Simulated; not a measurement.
# Lattice dynamics at Γ of LiC (Immm)

Perturbation theory with PBEsol on the PBEsol cell, ground state and force constants on an 8×8×8 mesh. No spin polarisation and no zero-point or thermal motion.

It is orthorhombic, Immm (No. 71); conventional cell a = 3.573 Å, b = 4.805 Å, c = 5.305 Å, 11.38 Å³ an atom. Around Li lie 6 C at 2.18–2.35 Å; around C lie 1 C at 1.26 Å and 6 Li at 2.18–2.35 Å.

```xyz
4
Lattice="-1.7864 2.4024 2.6524 1.7864 -2.4024 2.6524 1.7864 2.4024 -2.6524" Properties=species:S:1:pos:R:3 pbc="T T T"
Li    0.0000    2.4024    1.2654
Li    1.7864    0.0000    1.3870
C     0.0000    4.1764    0.0000
C     0.0000    0.6284    0.0000
```

Optical modes without the longitudinal term:
```
ω (cm⁻¹)  degeneracy  IR intensity, summed over the level ((D/Å)²/amu)
     290           1                                              0.00
     312           1                                              0.00
     346           1                                              0.00
     372           1                                              9.56
     374           1                                              9.24
     413           1                                              0.00
     431           1                                              8.18
     468           1                                              0.00
    1886           1                                              0.00
```

All optical modes at Γ are real, from 290 to 1886 cm⁻¹ without the longitudinal term; this says nothing of other wave vectors. The long-range field leaves the highest mode where it is. Of the real levels 3 are infrared active, the strongest at 372 cm⁻¹.

The clamped-ion dielectric constant comes out as 3.05, 3.90 and 3.31 along x, y and z. With the ions relaxed, ε⁰ is 6.3, 6.0 and 6.4 along x, y and z. Born charges, averaged over directions: Li +0.93, C -0.93 e.

For comparison, on the r2SCAN cell the mean ε∞ is 3.14 with r2SCAN (ground state on 8×8×8; least gap 3.76 eV), 3.29 with PBE (ground state on 8×8×8; least gap 3.33 eV).

Time and hardware: 8 timed runs behind this took 1.6 to 61 s of wall time each (median 7.7 s), on 2 threads of AMD EPYC 7R13 (Zen 3). Of these: PBE band structure (4 atoms), 1.6 s; r2SCAN single point (4 atoms), 3.1 s; PBE relaxation (4 atoms), 5.7 s; PBEsol relaxation (4 atoms), 6 s; r2SCAN relaxation (4 atoms), 9.5 s; PBEsol phonon run, 40 s. Launch command: `dft run input.yaml --threads 2 --pin off --max-ram 20275MiB --backend cpu --events-out ev --progress --plain --runs-dir out`. Each time covers all that its run computed. The hosts were shared, and the program was a development build.
